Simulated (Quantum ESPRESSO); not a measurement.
Runs of Quantum ESPRESSO 7.5 on SrNbO3. The structure is cubic, space group Pm-3m (No. 221). Conventional cell: a = 4.070 Å, b = 4.070 Å, c = 4.070 Å, α = 90.00°, β = 90.00°, γ = 90.00°. Nb (site symmetry m-3m) has 6 O at 2.03 Å as nearest neighbours. Around Sr (site symmetry m-3m) lie 12 O at 2.88 Å. Around O (site symmetry 4/mmm) lie 2 Nb at 2.03 Å. The cell comes from a database or a generator and needn't be the stable form of this composition.

| task | level | potentials or basis | cell | cutoff (eV) | smearing | form of the LDA correlation | gap on the mesh (eV) | pressure (GPa) |
| --- | --- | --- | --- | --- | --- | --- | --- | --- |
| band structure | PBEsol | GBRV 1.5 PBEsol | as given | 612 | fermi-dirac 0.05 eV | - | none | -6.8 |
| band structure | LDA | GBRV 1.5 LDA | as given | 612 | fermi-dirac 0.05 eV | PZ81 | none | (a) |
| phonons | LDA | JTH 2.0 LDA | relaxed | 707 | cold 0.272 eV | PW92 | none | 0.0 |
| phonons | PBEsol | GBRV 1.5 PBEsol | relaxed | 612 | gaussian 0.136 eV | - | none | 0.0 |

Alike in all rows: no spin polarisation; k mesh 7 × 7 × 7.

Task: Fill in the values left out.

Result: (a) -11.1.

Caveats: an odd number of electrons without spin polarisation forces a metal; a magnetic or distorted state may lie lower; the mesh is thin for the phonons of a metal (some runs).

A k mesh can miss the band edges, and the runs leave out spin-orbit coupling on Nb, Sr.

A gap of «none» marks a metal or a gap under the smearing width.

Not every run made on this cell is shown here.

Wall times: LDA band structure (5 atoms), 59 s on 2 MPI ranks; PBEsol band structure (5 atoms), 64 s on 2 MPI ranks; PBEsol phonon run, 23 min on one thread; LDA phonon run, 47 min on one thread. They ran on Arm Neoverse V2 or Intel Xeon at 2.5 GHz (Skylake/Cascade Lake). Each time covers all that its run computed. The hosts were shared, so the times are rough.
